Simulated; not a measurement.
The system is GaGeTe.

```
Te Ge Ga
1.0
     2.03608    1.17553   12.00491
    -2.03608    1.17553   12.00491
     0.00000   -2.35107   12.00491
Te Ge Ga
2 2 2
Direct
  0.88637 0.88637 0.88637
  0.11363 0.11363 0.11363
  0.67776 0.67776 0.67776
  0.32224 0.32224 0.32224
  0.74541 0.74541 0.74541
  0.25459 0.25459 0.25459
```

The cell is a database's computed one.

Base run:

```yaml
Program: an electronic-structure code
Functional: r2SCAN
Potentials_or_basis: all-electron LAPW, scalar-relativistic
Cutoff: 299 eV
Density_cutoff: 1194 eV
Basis_error_allowed: 0.002 eV/atom
k_mesh: 8 × 8 × 8
Occupations: fermi-dirac, width 0.05 eV
Spin: no spin polarisation
```

Its results: band gap on the k mesh 0.60 eV, direct; pressure -0.1 GPa; largest force 0.012 eV/Å.

Task: The run is repeated on the same cell with these changes: functional from r2SCAN to PBEsol. What comes out?

Result: Band gap on the k mesh 0.22 eV, direct; pressure -0.6 GPa; largest force 0.027 eV/Å.

r2SCAN gives the wider gap, since meta-GGAs in the generalised Kohn-Sham scheme recover part of the derivative discontinuity.

Caveats: spin-orbit coupling is left out, which moves the levels of the heavy elements.

A k mesh can miss the band edges.

Not every run made on this cell is shown here.

Wall time of the runs with 6 atoms in the input: PBEsol band structure, 21 s; r2SCAN band structure, 23 s. They ran on 4 threads of AMD EPYC 9R45 (Zen 5). Launch command: `dft run input.yaml --threads 4 --pin off --max-ram 12288MiB --backend cpu --events-out ev --progress --plain --runs-dir out`. This isn't a like-for-like benchmark. The hosts were shared, so the times are rough. The program was a development build.
